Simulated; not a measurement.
RbLaS2, DFT, LDA, PAW with the program's default frozen-core files, scalar-relativistic, run on 1 thread of Arm Neoverse V2 on a shared host.

The geometry is COD entry 4030785, unchecked; take it as a test cell. The listed cell was then made from it by scaling, straining or moving an atom.

Command: `dft run input.yaml --threads 1 --pin off --max-ram 4096MiB --backend cpu --events-out ev --progress --plain --runs-dir out`

```yaml
crystal:
  lattice:
    - [2.1694810639, 1.2525504763, 7.64333]
    - [-2.1694810639, 1.2525504763, 7.64333]
    - [0.0, -2.5051009525, 7.64333]
  atoms:
    - { symbol: Rb, position: [0.0, 0.0, 0.0] }
    - { symbol: La, position: [0.5, 0.5, 0.5] }
    - { symbol: S, position: [0.2337, 0.2337, 0.2337] }
    - { symbol: S, position: [0.7663, 0.7663, 0.7663] }
kpoints:
  mp_grid: { grid: [7, 7, 7] }
scf:
  occupations: { method: fermi_dirac, width: 0.01 }
hamiltonian:
  xc: lda
  pseudopotentials: { kind: paw }
output:
  forces: true
  stress: true
  eigenvalues: true
  efg: { contact_densities: true }
```

Problem. How large is the problem that the program sets up?

Solution. 44 irreducible k-points, 2449 plane waves at Γ, 20 bands.

Problem. Estimate the wall time and the peak memory.

Solution. 8.8 s of wall time for 7 SCF iterations, with a peak of 0.47 GiB. Times on shared machines scatter by tens of per cent.

Problem. And the same cell and mesh by all-electron PAW (datasets made for this crystal), asked for forces, stress, eigenvalues, efg, on the same hardware?

Solution. 24 s, peak memory 0.75 GiB.
